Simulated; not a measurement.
# SrGaSiH (P3m1), a film clamped to a substrate

Computed with DFT PBE, scalar-relativistic, plane waves, PAW. Cutoff 420 eV, Γ-centred 9×9×8 k-points, Gaussian smearing of 0.05 eV. No spin polarisation. Energies are free energies at this smearing, counted from the undisturbed cell; pressure is positive in compression.

Zero of the scan (as given, not relaxed at this level; it stands at 0.0 GPa, and it needn't be the usual structure):

```
Sr Ga Si H
1.0
     4.18810    0.00000    0.00000
    -2.09405    3.62700    0.00000
     0.00000    0.00000    5.00250
Sr Ga Si H
1 1 1 1
Direct
  0.00000 0.00000 0.00000
  0.66667 0.33333 0.54940
  0.33333 0.66667 0.44440
  0.66667 0.33333 0.90310
```

The cell (4 atoms, V0 = 75.99 Å³) is strained by p along both x and y and by q along z, fractional coordinates fixed. τp = (1/V0) ∂E/∂p = (σxx + σyy)(1 + p)(1 + q) and τq = (1/V0) ∂E/∂q = σzz(1 + p)², with tension positive.

```
     p q  ΔE (meV/atom)  τp (GPa)  τq (GPa)
 0.000   0.000           0.00     -0.19      0.07
-0.050   0.000          60.27    -21.65     -2.40
 0.050   0.000          42.71     13.48      1.90
 0.000  -0.050          12.55     -2.58     -4.57
 0.000   0.050          10.74      1.67      3.36
```

Task: Get the second derivatives of the energy density.

Result: Central differences give A = ∂τp/∂p = 351 GPa (C11 + C22 + 2 C12), C = ∂τq/∂q = 79 GPa (C33) and the cross term B = ∂τq/∂p = 43 GPa (C13 + C23); ∂τp/∂q = 43 GPa must equal B, and any difference shows higher-order terms. Steps this large leave an error of some per cent of A or C in all of these, which can swamp a small B. The ions are clamped.

Task: A film of this crystal grows with z along the normal on a substrate that imposes p. How does its thickness respond, and what does the misfit cost?

Result: Count p and q from the stress-free cell. A free surface needs τq = 0, so q = −(B/C) p = -0.54 p. The energy density left is (A − B²/C) p²/2 = M p², with the biaxial modulus M = 164 GPa; a misfit of 1 % costs 1.95 meV/atom, against 2.08 meV/atom if the thickness were held.

At p = -0.050 the energies along q are 89.4 (q = -0.050), 70.9 (q = -0.025), 60.3 (q = 0.000), 56.3 (q = 0.025), 58.0 (q = 0.050) meV/atom.

Task: Does the linear rule hold at this misfit?

Result: A parabola through the lowest point and its neighbours has its minimum at q = 0.030, 56.2 meV/atom. With the stress left in the starting cell, τp0 and τq0, linear elasticity gives q = −(τq0 + Bp)/C = 0.026 and E = V0(τp0 p + τq0 q + Ap²/2 + Bpq + Cq²/2)/N = 50.0 meV/atom. The energies differ by more than a tenth, so the quadratic law fails here: the gap holds the anharmonic part, with some error from the wide steps. Cubic terms also shift the vertex of so wide a parabola.

Forces appear on the atoms along this scan, and letting them relax would lower the energy and soften the response.

Cost: 11 of the runs behind this (PBE single point; inputs of 4 atoms) took 10 to 15 s of wall time each (median 12 s), on one thread (processor not recorded). The program was a development build.
